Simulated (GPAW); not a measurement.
TiSi:

```
Ti Si
1.0
     3.79895    0.00000    0.00000
     0.00000    1.80670    2.13948
     0.00000   -1.80670    2.13948
Ti Si
1 1
Direct
  0.00000 0.04484 0.04484
  0.50000 0.55666 0.55666
```

The cell comes from a database or a generator and needn't be the stable form of this composition.

Base run:

```yaml
Program: GPAW 26.7.0
Functional: PBEsol
Potentials_or_basis: PAW data sets generated in the run's folder for this functional
Cutoff: 600 eV
Basis: pw
k_mesh: 7 × 10 × 10
Occupations: fermi-dirac, width 0.05 eV
Spin: no spin polarisation
Hubbard_terms: Ti d U = 2 eV
```

Its results: band gap on the k mesh none (metal or under the smearing width); pressure -1.9 GPa; largest force 0.049 eV/Å.

Task: The run is repeated on the same cell with these changes: hubbard terms from Ti d U = 2 eV to Ti d U = 3 eV. What comes out?

Result: Band gap on the k mesh none (metal or under the smearing width); pressure -0.5 GPa; largest force 0.051 eV/Å.

Caveats: U without spin polarisation on a metal has little footing; the U is typed as a test and isn't derived for this compound.

Not every run made on this cell is shown here.

Timing: of two timed runs behind this (PBEsol+U single point; inputs of 2 atoms), the shorter took 39 s of wall time and the longer 44 s, on one thread of Arm Neoverse V1. The hosts were shared with other jobs, which can slow a run.
